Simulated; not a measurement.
Calculated electric field gradients for Ba₄Zr₃S₁₀

The cell is a computed structure from the Materials Project (it need not be an observed phase), atoms as given.

Space group I4/mmm (No. 139); a = 5.0489, c = 35.9262 Å.

| site | Wyckoff | site symmetry | x | y | z |
| --- | --- | --- | --- | --- | --- |
| Ba1 | 4e | 4mm | 0.0000 | 0.0000 | 0.4326 |
| Ba3 | 4e | 4mm | 0.0000 | 0.0000 | 0.3003 |
| Zr5 | 2a | 4/mmm | 0.0000 | 0.0000 | 0.0000 |
| Zr6 | 4e | 4mm | 0.0000 | 0.0000 | 0.8568 |
| S8 | 8g | 2mm. | 0.5000 | 0.0000 | 0.3606 |
| S12 | 4c | mmm. | 0.0000 | 0.5000 | 0.0000 |
| S14 | 4e | 4mm | 0.0000 | 0.0000 | 0.2131 |
| S15 | 4e | 4mm | 0.0000 | 0.0000 | 0.9295 |

One atom of each set is listed; the run and its k-mesh use a cell of 17 atoms with edges of 18.31, 18.31, 18.31 Å.

Computed with an electronic-structure code: DFT, PBE, plane waves and PAW, scalar-relativistic, 420 eV cutoff, Γ-centred 8×8×8 k-points, Fermi–Dirac smearing 0.02 eV.

C_Q = eQV_zz/h, which is 24.18 MHz for Q = 1 b and V_zz = 10²¹ V/m²; η = (V_xx − V_yy)/V_zz.

¹³⁵Ba: I = 3/2, Q = 153.0 mb; ⁹¹Zr: I = 5/2, Q = -176.0 mb; ³³S: I = 3/2, Q = -69.40 mb. Quadrupole moments are those of Pyykkö's year-2017 table.

Task: Which values are expected at the nuclei?

Result: 

```
site  atoms                                      first shell  V_zz (10²¹ V/m²)     η  C_Q (MHz)
 Ba1      2                              12 S at 3.50–3.62 Å              1.37  0.00       5.07
 Ba3      2                               9 S at 3.13–3.60 Å             -4.98  0.00      -18.4
 Zr5      1                               6 S at 2.52–2.53 Å             -1.02  0.00       4.33
 Zr6      2                               6 S at 2.51–2.61 Å             -1.60  0.00       6.83
  S8      4  2 Zr at 2.53 Å, angle 174°; also 2 Ba at 3.33 Å             -1.33  0.42       2.23
 S12      2                       2 Zr at 2.52 Å, angle 180°             -1.01  0.05       1.70
 S14      2              1 Zr at 2.51 Å; also 1 Ba at 3.13 Å             -1.63  0.00       2.74
 S15      2                  2 Zr at 2.53–2.61 Å, angle 180°              1.09  0.00      -1.84
```

An axis of threefold or higher order runs through Ba1, Ba3, Zr5, Zr6, S14 and S15, so V_zz lies along it and η is zero.

Without spin–orbit coupling (the program notes it for Ba and Zr) the gradients can shift by some per cent, and by up to a factor of two, as the program warns. With a gap of 0.5 eV on this mesh, the gradients can still move by some per cent as the k-mesh gets denser.

The run took 2.4 min of wall time (2.4 min of CPU time) and 1.7 GiB at its peak, on 1 thread of Intel Xeon Gold 6455B (Sapphire Rapids) (x86_64; 16 cores open to the job, memory cap 3.0 GiB, no GPU), a shared host with a load of 0.3 a core.
